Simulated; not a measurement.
The system is TaSe2.

```
CELL_PARAMETERS angstrom
3.50985 0.00000 0.00000
-1.75492 3.03962 0.00000
0.00000 0.00000 6.59960
ATOMIC_POSITIONS crystal
Ta 0.00000 0.00000 0.00000
Se 0.33333 0.66667 0.24661
Se 0.66667 0.33333 0.75339
```

The cell is a database's computed one.

```yaml
Program: an electronic-structure code
Task: relaxation of cell and atoms
Functional: revPBE
Dispersion: D4
Potentials_or_basis: built-in PAW
Cutoff: "420 eV (not typed: the program's choice for these potentials)"
k_mesh: 9 × 9 × 4
Occupations: fermi-dirac, width 0.05 eV
Spin: no spin polarisation
```

At the start: volume 23.47 Å³/atom.

**Question.** How do energy, volume and symmetry change on relaxing?

**Answer.** It ends after 6 steps and the volume is 21.08 Å³/atom (-10.2 %); space group P-3m1 (No. 164, to 0.05 Å).

Step by step:
```tsv
step	energy change (eV)	largest force (eV/Å)	volume (Å³)
1	0.0000	0.3726	70.41
2	-0.0284	0.6629	62.47
3	-0.0855	0.0914	64.50
4	-0.0904	0.0038	63.03
5	-0.0904	0.0015	63.24
6	-0.0896	0.0018	63.24
```

Final structure:
```
CELL_PARAMETERS angstrom
3.44012 0.00000 0.00000
-1.72006 2.97923 0.00000
0.00000 0.00000 6.17015
ATOMIC_POSITIONS crystal
Ta 0.00000 0.00000 0.00000
Se 0.33333 0.66667 0.27126
Se 0.66667 0.33333 0.72874
```

Caveat: the plane-wave basis is chosen anew once the cell has moved, so the energies of steps on either side of that aren't comparable; the PAW data sets come from PBE, with cores solved anew for the run's functional, which leaves a small shift of forces and pressure.

Timing: the revPBE+D4 cell relaxation behind this (3 atoms in its input) took 4.3 s (wall time) on 2 threads of AMD EPYC 9R45 (Zen 5), with a peak memory of 0.46 GiB. Command: `dft run input.yaml --threads 2 --pin off --max-ram 5632MiB --backend cpu --events-out ev --progress --plain --runs-dir out`. The host was shared with other jobs. The program was a development build.
